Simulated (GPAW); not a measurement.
# B2W (P6/mmm) in GPAW: equation of state with LDA

Aim: the equation of state of B2W with LDA.

All numbers are computed with GPAW 26.7.0; they aren't measurements. Logs are shortened: lines on timing, memory, paths and dates and some standing lists are left out, and cuts for length are marked. The log counts tension as positive stress, the text compression.

### 1 The crystal as given

The structure is hexagonal, space group P6/mmm (No. 191). The conventional cell has a = 3.020 Å, b = 3.020 Å, c = 3.050 Å, α = 90.00°, β = 90.00°, γ = 120.00°. W (site symmetry 6/mmm) is surrounded by 12 B at 2.32 Å. B (site symmetry -6m2) has 3 B at 1.74 Å as nearest neighbours.

### 2 Equation of state, LDA

Contents of run.py:

```python
from ase import Atoms
from ase.eos import EquationOfState
from ase.io import Trajectory
from ase.units import GPa
from gpaw import GPAW, PW

atoms = Atoms(['W', 'B', 'B'],
              cell=[[3.02, 0.0, 0.0],
                    [-1.51, 2.6153967194, 0.0],
                    [0.0, 0.0, 3.05]],
              scaled_positions=[[0.0, 0.0, 0.0],
                                [0.6666666667, 0.3333333333, 0.5],
                                [0.3333333333, 0.6666666667, 0.5]],
              pbc=True)

traj = Trajectory('eos.traj', 'w')
volumes, energies = [], []
for x in [0.94, 0.96, 0.98, 1.0, 1.02, 1.04, 1.06]:
    a = atoms.copy()
    a.set_cell(atoms.cell * x**(1 / 3), scale_atoms=True)
    calc = GPAW(mode=PW(800),
                xc='LDA',
                kpts={'size': (8, 8, 7), 'gamma': True},
                occupations={'name': 'fermi-dirac', 'width': 0.05},
                nbands=21,
                convergence={'density': 1e-05, 'energy': 1e-05},
                maxiter=150,
                txt=f'eos-{x:.2f}.txt')
    a.calc = calc
    energies.append(a.get_potential_energy(force_consistent=True))
    volumes.append(a.get_volume())
    p = -a.get_stress()[:3].mean() / GPa
    calc.write(f'eos-{x:.2f}.gpw')
    traj.write(a)
    print(f'{x:.2f} {volumes[-1]:10.4f} A^3 {energies[-1]:14.6f} eV {p:9.3f} GPa', flush=True)

v0, e0, B = EquationOfState(volumes, energies, eos='birchmurnaghan').fit()
print(f'V0 = {v0:.4f} A^3, E0 = {e0:.6f} eV, B0 = {B / GPa:.2f} GPa')
```

Potentials or basis: the program's PAW data sets (release 1.2.1) made for this functional, pw.

Command:

```sh
OMP_NUM_THREADS=1 python run.py
```

Log:

```text
__  _  _
 | _ |_)|_||  |
 |__||  | ||/\| - 26.7.0

Input parameters:
  mode=PW(ecut=800.0),
  convergence={'density': 1e-05, 'energy': 1e-05},
  kpts=MonkhorstPack(size=(8, 8, 7), gamma=True),
  maxiter=150,
  nbands=21,
  occupations=Occupations(name='fermi-dirac', width=0.05),
  xc=XC(name='LDA')

Diagonalizing LCAO Hamiltonian
Converting LCAO to pw mode

        B
           B

       W

Atoms  # Å, Bohr magnetons
|   | symbol |         x |        y |        z |    initial magnetic moments |
|---|--------|-----------|----------|----------|-----------------------------|
| 0 |      W |  0.000000 | 0.000000 | 0.000000 | ( 0.0000,  0.0000,  0.0000) |
| 1 |      B |  1.479175 | 0.854002 | 1.493869 | ( 0.0000,  0.0000,  0.0000) |
| 2 |      B | -0.000000 | 1.708004 | 1.493869 | ( 0.0000,  0.0000,  0.0000) |

Unit cell  # Å
| periodic |         x |        y |        z |  lengths |     angles |
|----------|-----------|----------|----------|----------|------------|
|      yes |  2.958350 | 0.000000 | 0.000000 | 2.958350 |  90.000000 |
|      yes | -1.479175 | 2.562006 | 0.000000 | 2.958350 |  90.000000 |
|      yes |  0.000000 | 0.000000 | 2.987738 | 2.987738 | 120.000000 |

Number of symmetries: 24
Symmetry operations  # r_c * U_cc + t_c -> r_c
|    | kind |            matrix            |
|----|------|------------------------------|
|  0 |  σ   |  1, 1, 0,  0,-1, 0,  0, 0, 1 |
|  1 |  C2  |  1, 1, 0,  0,-1, 0,  0, 0,-1 |
|  2 |  C6  |  1, 1, 0, -1, 0, 0,  0, 0, 1 |
|  3 |  S6  |  1, 1, 0, -1, 0, 0,  0, 0,-1 |
|  4 |  E   |  1, 0, 0,  0, 1, 0,  0, 0, 1 |
|  5 |  σ   |  1, 0, 0,  0, 1, 0,  0, 0,-1 |
|  6 |  σ   |  1, 0, 0, -1,-1, 0,  0, 0, 1 |
|  7 |  C2  |  1, 0, 0, -1,-1, 0,  0, 0,-1 |
|  8 |  σ   |  0, 1, 0,  1, 0, 0,  0, 0, 1 |
|  9 |  C2  |  0, 1, 0,  1, 0, 0,  0, 0,-1 |
| 10 |  C3  |  0, 1, 0, -1,-1, 0,  0, 0, 1 |
| 11 |  S3  |  0, 1, 0, -1,-1, 0,  0, 0,-1 |
| 12 |  C6  |  0,-1, 0,  1, 1, 0,  0, 0, 1 |
| 13 |  S6  |  0,-1, 0,  1, 1, 0,  0, 0,-1 |
| 14 |  σ   |  0,-1, 0, -1, 0, 0,  0, 0, 1 |
| 15 |  C2  |  0,-1, 0, -1, 0, 0,  0, 0,-1 |
| 16 |  σ   | -1, 0, 0,  1, 1, 0,  0, 0, 1 |
| 17 |  C2  | -1, 0, 0,  1, 1, 0,  0, 0,-1 |
| 18 |  C2  | -1, 0, 0,  0,-1, 0,  0, 0, 1 |
| 19 |  i   | -1, 0, 0,  0,-1, 0,  0, 0,-1 |
| 20 |  C3  | -1,-1, 0,  1, 0, 0,  0, 0, 1 |
| 21 |  S3  | -1,-1, 0,  1, 0, 0,  0, 0,-1 |
| 22 |  σ   | -1,-1, 0,  0, 1, 0,  0, 0, 1 |
| 23 |  C2  | -1,-1, 0,  0, 1, 0,  0, 0,-1 |

BZ-sampling:
  Number of BZ points: 448
  Number of IBZ points: 40

  Monkhorst-Pack size: [8, 8, 7]
  Monkhorst-Pack shift: [0.0625, 0.0625, 0.0]

K-points  # in reciprocal-cell coordinates
|     |                                coordinates |     weight |
|-----|--------------------------------------------|------------|
|   0 | (  0.00000000,   0.00000000,   0.00000000) | 0.00223214 |
|   1 | (  0.00000000,   0.00000000,   0.14285714) | 0.00446429 |
|   2 | (  0.00000000,   0.00000000,   0.28571429) | 0.00446429 |
|   3 | (  0.00000000,   0.00000000,   0.42857143) | 0.00446429 |
|   4 | (  0.12500000,   0.00000000,   0.00000000) | 0.01339286 |
|   5 | (  0.12500000,   0.00000000,   0.14285714) | 0.02678571 |
|   6 | (  0.12500000,   0.00000000,   0.28571429) | 0.02678571 |
|   7 | (  0.12500000,   0.00000000,   0.42857143) | 0.02678571 |
|   8 | (  0.25000000,  -0.12500000,   0.00000000) | 0.01339286 |
|   9 | (  0.25000000,  -0.12500000,   0.14285714) | 0.02678571 |
| ... |                                            |            |
|  39 | (  0.50000000,   0.50000000,   0.42857143) | 0.01339286 |

Plane wave coefficients: 1177
Cutoff: 800.0 eV

Spin-components: 1 (collinear spins)
Bands:           21
Projectors:      16
Spin-degeneracy: 2
Datatype:        complex128

Parallelization:
  kpt:    1
  domain: 1
  band:   1

Density:
  Valence electrons: 20.0
  Components: 1
  Grid points: [20 20 20]
  Charge: 0.0  # |e|

Potential:
  Grid points: [20 20 20]

species:
  W:
    name:    Tungsten
    Z:       74.0
    valence: 14
    core:    60
    charge:  0.0  # [|e|]
    compensation charges:
      type: gauss
      rc: 0.40  # [Å]
      lmax: 2
    cutoffs:
      filter: 2.36  # [Å]
      core: 3.02  # [Å]
    projectors
    | kind |    occ | energy [eV] | rcut [Å] |
    |------|--------|-------------|----------|
    |   5s |  2.000 |     -79.053 |    1.344 |
    |   6s |  2.000 |      -5.886 |    1.344 |
    |   5p |  6.000 |     -43.417 |    1.355 |
    |   6p |  0.000 |      -1.469 |    1.355 |
    |   5d |  4.000 |      -4.693 |    1.228 |
    |    d |        |      22.518 |    1.228 |

    Using partial waves for W as LCAO basis

  B:
    name:    Boron
    Z:       5.0
    valence: 3
    core:    2
    charge:  0.0  # [|e|]
    compensation charges:
      type: gauss
      rc: 0.20  # [Å]
      lmax: 2
    cutoffs:
      filter: 1.14  # [Å]
      core: 1.42  # [Å]
    projectors
    | kind |    occ | energy [eV] | rcut [Å] |
    |------|--------|-------------|----------|
    |   2s |  2.000 |      -9.383 |    0.635 |
    |   2p |  1.000 |      -3.714 |    0.635 |
    |    s |        |      17.828 |    0.635 |
    |    p |        |      23.498 |    0.635 |
    |    d |        |       0.000 |    0.635 |

    Using partial waves for B as LCAO basis

Reference energy: -439841.334782  # eV

eigensolver:
  PPCG
  Converge bands: occupied
  niter=2

density mixing:
  MSR1-Mixer
  Pratt-step length: 0.05
  Maximum mixing coefficient: 0.75
  Old densities: 10
  SVD Regularization: 0.005
  Good broyden scale: 1.0
  Trust region scale: 1.0
  Backstep threshold: 4.0
  History deletion threshold: 6.0
  Fourier metric: weight=20.0, sigma=0.015

occupation numbers:
  Fermi-Dirac:
    width: 0.0500  # eV

poisson solver:
  ecut: 6400.0  # eV

xc functional:
  name: None

convergence criteria:
- Maximum integral of absolute [dens]ity change: 1e-05 electrons / valence electron
- Maximum [total energy] change in last 3 cyles: 1e-05 eV / valence electron
- Maximum integral of absolute [eigenst]ate change: 4e-08 eV^2 / valence electron
maximum number of iterations: 150

SCF iterations
|iter     | |      energy | eigst |  dens |
|---------|-|-------------|-------|-------|
|iter:   1| |  -29.630738 | +0.25 |       |
|iter:   2| |  -29.081303 | -2.45 | -0.93 |
|iter:   3| |  -27.696008 | -1.44 | -0.99 |
|iter:   4| |  -27.703064 | -3.38 | -1.84 |
|iter:   5| |  -27.710831 | -3.66 | -2.13 |
|iter:   6| |  -27.711011 | -5.29 | -3.03 |
|iter:   7| |  -27.711027c| -6.45 | -3.58 |
|iter:   8| |  -27.711027c| -7.72c| -4.34 |
|iter:   9| |  -27.711027c| -8.14c| -4.82 |
|iter:  10| |  -27.711027c| -9.38c| -6.23c|

Converged in 10 steps
Energy contributions relative to reference atoms: (reference = -439841.334782)

Energy contributions:
  Kinetic:          56.862284
  Coulomb:         -46.574300
  Zero:             -0.104193
  External:          0.000000
  Xc:              -37.888862
  Entropy:          -0.011910
  Spinorbit:         0.000000
  ----------------------------
  Free energy:     -27.716982
  Extrapolated:    -27.711027

dipole moment: (-5.489677, -9.508400, -11.088420)  # |e|*Ang

Fermi level: 18.144
Eigenvalues  # (at kpt = [0.000, 0.000, 0.000])
| band index |      eig [eV] | occ [0-2] |
|------------|---------------|-----------|
|          0 |       -56.903 |     2.000 |
|          1 |       -21.532 |     2.000 |
|          2 |       -21.235 |     2.000 |
|          3 |       -21.235 |     2.000 |
|          4 |         0.867 |     2.000 |
|          5 |        11.332 |     2.000 |
[... 9 lines left out ...]
|         15 |        22.101 |     0.000 |
|         16 |        25.885 |     0.000 |
|        ... |               |           |
|         20 |        49.964 |     0.000 |

No gap
No difference between direct/indirect transitions

Stress tensor  # eV/Ang^3
|         x |         y |         z |
|-----------|-----------|-----------|
| -0.287381 |  0.000000 |  0.000000 |
|  0.000000 | -0.287381 |  0.000000 |
|  0.000000 |  0.000000 | -0.399481 |

# Writing to eos-0.94.gpw (mode='')
```

Wall time 9.3 min (1 thread of Intel Xeon at 2.50GHz (Skylake/Cascade Lake), shared host); peak memory 0.26 GiB.

What came out:

```yaml
Equilibrium_volume: 8.47 Å³/atom
Bulk_modulus_at_fixed_shape_and_positions: 362 GPa
Pressure_derivative_of_the_bulk_modulus: 4.0
```

Energy against volume, from the lowest point:
```tsv
volume (Å³/atom)	energy (meV/atom)
7.548	135.92
7.709	89.27
7.870	53.46
8.030	27.49
8.191	10.47
8.351	1.54
8.512	0.00
```

Caveat: the cell was scaled at fixed shape and fractional positions, which overstates the stiffness of a crystal with free parameters, most of all of layers and chains.
